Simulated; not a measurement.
The system is Cu3N.

```xyz
4
Lattice="3.8070 0.0000 0.0000 0.0000 3.8070 0.0000 0.0000 0.0000 3.8070" Properties=species:S:1:pos:R:3 pbc="T T T"
Cu    0.0000    0.0000    1.9035
Cu    0.0000    1.9035    0.0000
Cu    1.9035    0.0000    0.0000
N     0.0000    0.0000    0.0000
```

```yaml
Program: an electronic-structure code
Task: single point
Functional: PBE
Potentials_or_basis: all-electron LAPW, scalar-relativistic
Cutoff: 444 eV (chosen from the basis error)
Basis_error_allowed: 0.001 eV/atom
k_mesh: 7 × 7 × 7
Occupations: fermi-dirac, width 0.05 eV
Spin: no spin polarisation
```

On this cell: pressure 1.8 GPa; largest force zero by symmetry; band gap on the k mesh 0.96 eV, indirect (least direct gap 1.35 eV).

The same run follows on a disturbed copy (atoms moved at random, drawn with an rms of 0.05 Å):

```xyz
4
Lattice="3.8070 0.0000 0.0000 0.0000 3.8070 0.0000 0.0000 0.0000 3.8070" Properties=species:S:1:pos:R:3 pbc="T T T"
Cu    0.0187    0.0096    1.8919
Cu   -0.0250    1.8964    0.0013
Cu    1.9043    0.0083   -0.0255
N    -0.0127    0.0083    0.0475
```

What does the disturbed cell give?

The energy moves by +9.1 meV/atom; pressure 2.1 GPa; largest force 1.110 eV/Å; band gap on the k mesh 0.96 eV, indirect (least direct gap 1.34 eV).

Forces in eV/Å, atoms in the order of the input:
```
Cu  -0.032 -0.030  1.030
Cu   0.046  0.322 -0.014
Cu  -0.244 -0.028  0.037
N    0.229 -0.264 -1.053
```

Stress tensor (GPa, compression positive):
```
 1.74  0.00  0.14
 0.00  1.81 -0.04
 0.14 -0.04  2.69
```

Caveats: an odd mesh through Γ misses points on the zone boundary, where band edges often lie.

Cost: of two timed runs behind this (PBE single point; inputs of 4 atoms), the shorter needed 22 s of wall time and the longer 6.2 min, on 2 threads of Intel Xeon at 2.5 GHz (Skylake/Cascade Lake). Launch command: `dft run input.yaml --threads 2 --pin off --max-ram 6144MiB --backend cpu --events-out ev --progress --plain --runs-dir out`. The hosts were shared with other jobs. The program was a development build.
